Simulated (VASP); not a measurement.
# CdTe (F-43m) in VASP: a series of runs

The runs below take CdTe through single point, with PBE.

Program: VASP 6.6.1. These are calculated values, not measurements. Logs are shortened: lines on timing, memory, paths and dates and some standing lists are left out, and cuts for length are marked.

**The experiment to reproduce.**

From a printed reference work, data compilation, for a bulk crystal of CdTe at 0 K: band gap 1.607 eV.

How close the calculation comes is told below.

**1. The structure**

Symmetry: F-43m, No. 216, cubic system. Conventional cell: a = 6.410 Å, b = 6.410 Å, c = 6.410 Å, α = 90.00°, β = 90.00°, γ = 90.00°. Cd (site symmetry -43m) is surrounded by 4 Te at 2.78 Å. Around Te (site symmetry -43m) lie 4 Cd at 2.78 Å.

**2. Single point, PBE (xy shear strain of +4 %)**

Contents of INCAR:

```
ALGO = Fast
EDIFF = 1E-6
ENCUT = 520
GGA = PE
ISIF = 2
ISMEAR = -1
LASPH = T
LCHARG = F
LREAL = F
LWAVE = F
NBANDS = 16
NELM = 100
PREC = Accurate
SIGMA = 0.08
```

Contents of KPOINTS:

```
k-points
0
Gamma
  10 10 10
```

Contents of POSCAR:

```
CdTe
1.0
    0.0641000000      3.2050000000      3.2050000000
    3.2050000000      0.0641000000      3.2050000000
    3.2691000000      3.2691000000      0.0000000000
Cd Te
1 1
Direct
    0.0000000000      0.0000000000      0.0000000000
    0.7500000000      0.7500000000      0.7500000000
```

Potentials or basis: VASP PAW PBE potentials, release 64 (Cd, Te).

Launch:

```console
cat potpaw_PBE.64/Cd/POTCAR potpaw_PBE.64/Te/POTCAR > POTCAR
mpirun -np 1 vasp_std > vasp.out
```

OUTCAR:

```text
EDIFF = 1E-6
   ENCUT = 520
   GGA = PE
   ISIF = 2
   ISMEAR = -1
   LASPH = T
   LREAL = F
   NELM = 100
   PREC = Accurate

 ion  position               nearest neighbor table
   1  0.000  0.000  0.000-   2 2.74   2 2.74   2 2.81   2 2.81
   2  0.750  0.750  0.750-   1 2.74   1 2.74   1 2.81   1 2.81

  LATTYP: Found a body centered orthorhombic cell.
 ALAT       =     4.4419033781
 B/A-ratio  =     1.0408163265
 C/A-ratio  =     1.4430750636

  Lattice vectors:

 A1 = (   3.2050000000,   0.0641000000,  -3.2050000000)
 A2 = (  -3.2050000000,  -0.0641000000,  -3.2050000000)
 A3 = (   0.0641000000,   3.2050000000,   3.2050000000)

Analysis of symmetry for initial positions (statically):
=====================================================================
 Subroutine PRICEL returns:
 Original cell was already a primitive cell.

 Routine SETGRP: Setting up the symmetry group for a
 body centered orthorhombic supercell.

 Subroutine GETGRP returns: Found  4 space group operations
 (whereof  4 operations were pure point group operations)
 out of a pool of  8 trial point group operations.

The static configuration has the point symmetry C_2v.

Analysis of symmetry for dynamics (positions and initial velocities):
=====================================================================
 Subroutine PRICEL returns:
 Original cell was already a primitive cell.

 Routine SETGRP: Setting up the symmetry group for a
 body centered orthorhombic supercell.

 Subroutine GETGRP returns: Found  4 space group operations
 (whereof  4 operations were pure point group operations)
 out of a pool of  8 trial point group operations.

The dynamic configuration has the point symmetry C_2v.

 Subroutine INISYM returns: Found  4 space group operations
 (whereof  4 operations are pure point group operations),
 and found     1 'primitive' translations

----------------------------------------------------------------------------------------

                                     Primitive cell

  volume of cell :      65.8173

  direct lattice vectors                    reciprocal lattice vectors
     0.064100000  3.205000000  3.205000000    -0.159190041  0.159190041  0.156006240
     3.205000000  0.064100000  3.205000000     0.159190041 -0.159190041  0.156006240
     3.269100000  3.269100000  0.000000000     0.152947294  0.152947294 -0.156006240

  length of vectors
     4.533007700  4.533007700  4.623205557     0.273899407  0.273899407  0.266690264

  position of ions in fractional coordinates (direct lattice)
     0.000000000  0.000000000  0.000000000
     0.750000000  0.750000000  0.750000000

  ion indices of the primitive-cell ions
   primitive index   ion index
                 1           1
                 2           2

----------------------------------------------------------------------------------------

 KPOINTS: k-points

Automatic generation of k-mesh.
 Grid dimensions read from file:
 generate k-points for:   10   10   10

 Generating k-lattice:

  Cartesian coordinates                     Fractional coordinates (reciprocal lattice)
    -0.015919004  0.015919004  0.015600624     0.100000000  0.000000000  0.000000000
     0.015919004 -0.015919004  0.015600624     0.000000000  0.100000000  0.000000000
     0.015294729  0.015294729 -0.015600624     0.000000000  0.000000000  0.100000000

  Length of vectors
     0.027389941  0.027389941  0.026669026

  Shift w.r.t. Gamma in fractional coordinates (k-lattice)
     0.000000000  0.000000000  0.000000000

 Subroutine IBZKPT returns following result:
 ===========================================

 Found    171 irreducible k-points:

 Following reciprocal coordinates:
            Coordinates               Weight
  0.000000  0.000000  0.000000      1.000000
  0.100000  0.000000  0.000000      4.000000
  0.200000  0.000000  0.000000      4.000000
  0.300000  0.000000  0.000000      4.000000
  0.400000  0.000000  0.000000      4.000000
  0.500000  0.000000  0.000000      2.000000
[... 16 lines left out ...]
  0.300000  0.300000  0.000000      2.000000
  0.400000  0.300000  0.000000      4.000000
 [... further k-points ...]
   k-points           NKPTS =    171   k-points in BZ     NKDIM =    171   number of bands    NBANDS=     16
   number of dos      NEDOS =    301   number of ions     NIONS =      2
   total plane-waves  NPLWV =  46656
   dimension x,y,z NGX =    36 NGY =   36 NGZ =   36
   dimension x,y,z NGXF=    72 NGYF=   72 NGZF=   72
   ions per type =               1   1
   NGX,Y,Z   is equivalent  to a cutoff of  13.20, 13.20, 12.95 a.u.
   NGXF,Y,Z  is equivalent  to a cutoff of  26.41, 26.41, 25.89 a.u.
 SYSTEM =  unknown system
   PREC   = accura    normal or accurate (medium, high low for compatibility)
   ISTART =      0    job   : 0-new  1-cont  2-samecut
   ICHARG =      2    charge: 1-file 2-atom 10-const
   ISPIN  =      1    spin polarized calculation?
   LNONCOLLINEAR =      F non collinear calculations
   LSORBIT =      F    spin-orbit coupling
   LASPH  =      T    aspherical Exc in radial PAW
   ENCUT  =  520.0 eV  38.22 Ry    6.18 a.u.   8.43  8.43  8.60*2*pi/ulx,y,z
   NELM   =    100;   NELMIN=  2; NELMDL= -5     # of ELM steps
   EDIFF  = 0.1E-05   stopping-criterion for ELM
   LREAL  =      F    real-space projection
   EDIFFG = 0.1E-04   stopping-criterion for IOM
   NSW    =      0    number of steps for IOM
   IBRION =     -1    ionic relax: 0-MD 1-quasi-New 2-CG
   NFREE  =      0    steps in history (QN), initial steepest desc. (CG)
   ISIF   =      2    stress and relaxation
   ISYM   =      2    0-nonsym 1-usesym 2-fastsym
   POTIM  = 0.5000    time-step for ionic-motion
   TEBEG  =    0.0;   TEEND  =   0.0 temperature during run
   PSTRESS=    0.0 pullay stress
   NELECT =      18.0000    total number of electrons
   NUPDOWN=      -1.0000    fix difference up-down
   EMIN   =  10.00;   EMAX   =-10.00  energy-range for DOS
   EFERMI =   0.00;   METHOD = LEGACY
   ISMEAR =    -1;   SIGMA  =   0.08  broadening in eV -4-tet -1-fermi 0-gaus
   EFERMI_NEDOS =   21; number of points for ismear=-14 and -15
   IALGO  =     68    algorithm
   IMIX   =      4    mixing-type and parameters
     AMIX     =   0.40;   BMIX     =  1.00
     AMIX_MAG =   1.60;   BMIX_MAG =  1.00
  volume/ion in A,a.u.               =      32.91       222.08
  Fermi-wavevector in a.u.,A,eV,Ry     =   1.062639  2.008096 15.363707  1.129201
  Thomas-Fermi vector in A             =   2.198096
   LORBIT       =      0    0 simple, 1 ext, 2 COOP (PROOUT), +10 PAW based schemes
   GGA     = PE    functional components
   LHFCALC =     F    Hartree Fock is set to
   AEXX    =    0.0000 exact exchange contribution
   IVDW    =     0    specifies the selected vdW correction
   LEPSILON=     F    determine dielectric tensor
   LRPA    =     F    only Hartree local field effects (RPA)
 non-spin polarized calculation
 RMM-DIIS sequential band-by-band and
  energy-cutoff  :      520.00
  volume of cell :       65.82
 maximum number of plane-waves:      1803
 NGX is ok and might be reduce to    36
   NGX = 17   NGY = 17   NGZ = 17

 number of electron      18.0000002 magnetization

 Free energy of the ion-electron system (eV)
  ---------------------------------------------------
  ext. energy  EPLUGINS =         0.00000000
  ---------------------------------------------------
  free energy    TOTEN  =        -4.71161201 eV

  energy without entropy =       -4.71157776  energy(sigma->0) =       -4.71159489

 E-fermi :   3.2010     XC(G=0):  -8.7342

 val. band max:        2.7298944442   @ k =   0.0000   0.0000   0.0000
 cond. band min:       3.5336213401   @ k =   0.0000   0.0000   0.0000
 fundamental gap:      0.8037268959
 Fermi energy:         3.2010100291

 k-point     1 :       0.0000    0.0000    0.0000
  band No.  band energies     occupation
      1      -8.7179      2.00000
      2      -5.7734      2.00000
      3      -5.7530      2.00000
      4      -5.7345      2.00000
      5      -5.4673      2.00000
      6      -5.4665      2.00000
[... 8 lines left out ...]
     15      12.0770      0.00000
     16      12.0879      0.00000

 k-point     2 :       0.1000    0.0000    0.0000
  band No.  band energies     occupation
      1      -8.6750      2.00000
      2      -5.7556      2.00000
      3      -5.7315      2.00000
      4      -5.7260      2.00000
      5      -5.4682      2.00000
      6      -5.4677      2.00000
[... 8 lines left out ...]
     15      11.3827      0.00000
     16      11.4938      0.00000

 k-point     3 :       0.2000    0.0000    0.0000
  band No.  band energies     occupation
      1      -8.5622      2.00000
      2      -5.7283      2.00000
      3      -5.7050      2.00000
      4      -5.6345      2.00000
      5      -5.4695      2.00000
      6      -5.4692      2.00000
[... 8 lines left out ...]
     15      11.0384      0.00000
     16      11.1840      0.00000

 k-point     4 :       0.3000    0.0000    0.0000
  band No.  band energies     occupation
      1      -8.4234      2.00000
      2      -5.7018      2.00000
      3      -5.6826      2.00000
      4      -5.4716      2.00000
      5      -5.4674      2.00000
      6      -5.4403      2.00000
[... 8 lines left out ...]
     15      11.1544      0.00000
     16      11.4496      0.00000
[... 324 lines left out ...]
 k-point    22 :      -0.2000    0.2000    0.0000
  band No.  band energies     occupation
      1      -8.3735      2.00000
      2      -5.6729      2.00000
      3      -5.6702      2.00000
      4      -5.4854      2.00000
      5      -5.4829      2.00000
      6      -5.3644      2.00000
[... 8 lines left out ...]
     15      12.5262      0.00000
     16      13.1536      0.00000

 k-point    23 :       0.3000    0.3000    0.0000
  band No.  band energies     occupation
      1      -8.3471      2.00000
      2      -5.6673      2.00000
      3      -5.6143      2.00000
      4      -5.5743      2.00000
      5      -5.4447      2.00000
      6      -5.3485      2.00000
[... 8 lines left out ...]
     15      12.8318      0.00000
     16      14.3185      0.00000

 k-point    24 :       0.4000    0.3000    0.0000
  band No.  band energies     occupation
      1      -8.2639      2.00000
      2      -5.6505      2.00000
      3      -5.5905      2.00000
      4      -5.5620      2.00000
      5      -5.4419      2.00000
      6      -5.1922      2.00000
[... 8 lines left out ...]
     15      13.2241      0.00000
     16      14.5746      0.00000

 [... further k-points ...]

------------------------ aborting loop because EDIFF is reached ----------------------------------------

  FORCE on cell =-STRESS in cart. coord.  units (eV):
  Direction    XX          YY          ZZ          XY          YZ          ZX
  --------------------------------------------------------------------------------------
  -------------------------------------------------------------------------------------
  Total        1.8543523      1.8543523      1.8479884     -0.7595096      0.0000000      0.0000000
  in kB       45.1400964     45.1400964     44.9851827    -18.4885778      0.0000000      0.0000000
  external PRESSURE =      45.0884585 kB  Pullay stress =       0.0000000 kB

 VOLUME and BASIS-vectors are now :
 -----------------------------------------------------------------------------
  energy-cutoff  :      520.00
  volume of cell :       65.82
      direct lattice vectors                 reciprocal lattice vectors
     0.064100000  3.205000000  3.205000000    -0.159190041  0.159190041  0.156006240
     3.205000000  0.064100000  3.205000000     0.159190041 -0.159190041  0.156006240
     3.269100000  3.269100000  0.000000000     0.152947294  0.152947294 -0.156006240

 POSITION                                       TOTAL-FORCE (eV/Angst)
 -----------------------------------------------------------------------------------
      0.00000      0.00000      0.00000        -0.000000     -0.000000     -0.320420
      4.90365      4.90365      4.80750         0.000000      0.000000      0.320420
 -----------------------------------------------------------------------------------
    total drift:                                0.000000      0.000000     -0.000586

  FREE ENERGIE OF THE ION-ELECTRON SYSTEM (eV)
  ---------------------------------------------------
  free  energy   TOTEN  =        -4.7116120145 eV

  energy  without entropy=       -4.7115777561  energy(sigma->0) =       -4.71159489
```

Wall time 2 min (1 thread of Intel Xeon Platinum 8488C (Sapphire Rapids), shared host); peak memory 0.35 GiB.

What came out:

```
Free energy            : -4.7116 eV
Pressure               : 4.5 GPa
Largest force          : 0.320 eV/Å
Band gap on the k mesh : 0.80 eV, direct
```

Forces in eV/Å, atoms in the order of the input:
```
Cd   0.000  0.000 -0.320
Te   0.000  0.000  0.320
```

Caveat: spin-orbit coupling is left out, which moves the levels of the heavy elements.

**3. Single point, PBE**

Contents of INCAR:

```
SYSTEM = CdTe
ALGO = Normal
EDIFF = 1E-6
ENCUT = 520
GGA = PE
ISIF = 2
ISMEAR = -1
LASPH = .TRUE.
LCHARG = .TRUE.
LELF = .TRUE.
LREAL = .FALSE.
LVHAR = .TRUE.
LWAVE = .FALSE.
NBANDS = 16
NELM = 100
PREC = Accurate
SIGMA = 0.08
```

Contents of KPOINTS:

```
k-points
0
G
  10 10 10
  0 0 0
```

Contents of POSCAR:

```
CdTe
1.0
    0.0000000000      3.2050000000      3.2050000000
    3.2050000000      0.0000000000      3.2050000000
    3.2050000000      3.2050000000      0.0000000000
Cd Te
1 1
Direct
    0.0000000000      0.0000000000      0.0000000000
    0.7500000000      0.7500000000      0.7500000000
```

Potentials or basis: VASP PAW PBE potentials, release 64 (Cd, Te).

Launch:

```console
cat potpaw_PBE.64/Cd/POTCAR potpaw_PBE.64/Te/POTCAR > POTCAR
mpirun -np 1 vasp_std > vasp.out
```

Wall time 31 s (1 thread of AMD EPYC 9R45 (Zen 5), shared host); peak memory 0.2 GiB.

Results (log left out):

* Free energy: -4.7275 eV
* Pressure: 4.4 GPa
* Band gap on the k mesh: 0.87 eV, direct

Levels at points of the mesh, in eV from the valence-band top:
| k point | band 6 | band 7 | band 8 | band 9 | band 10 | band 11 | band 12 | band 13 |
| --- | --- | --- | --- | --- | --- | --- | --- | --- |
| (0.00, 0.00, 0.00) | -8.12 | 0.00 | 0.00 | 0.00 | 0.87 | 4.58 | 4.58 | 4.58 |
| (0.50, 0.00, 0.00) | -7.74 | -4.62 | -0.83 | -0.83 | 1.85 | 5.17 | 5.17 | 7.10 |
| (0.50, 0.50, 0.00) | -7.59 | -4.47 | -1.98 | -1.98 | 2.53 | 2.66 | 9.03 | 9.30 |

Caveat: spin-orbit coupling is left out, which moves the levels of the heavy elements.

**4. How close it comes**

Step 3. A measured gap of CdTe is 1.607 eV (0 K; a printed reference work, data compilation); the calculated 0.87 eV misses it by -0.73 eV. Spin-orbit coupling on Cd, Te is left out. The value is that of PBE, without temperature or zero-point motion. Semilocal functionals fall short of measured gaps as a rule.
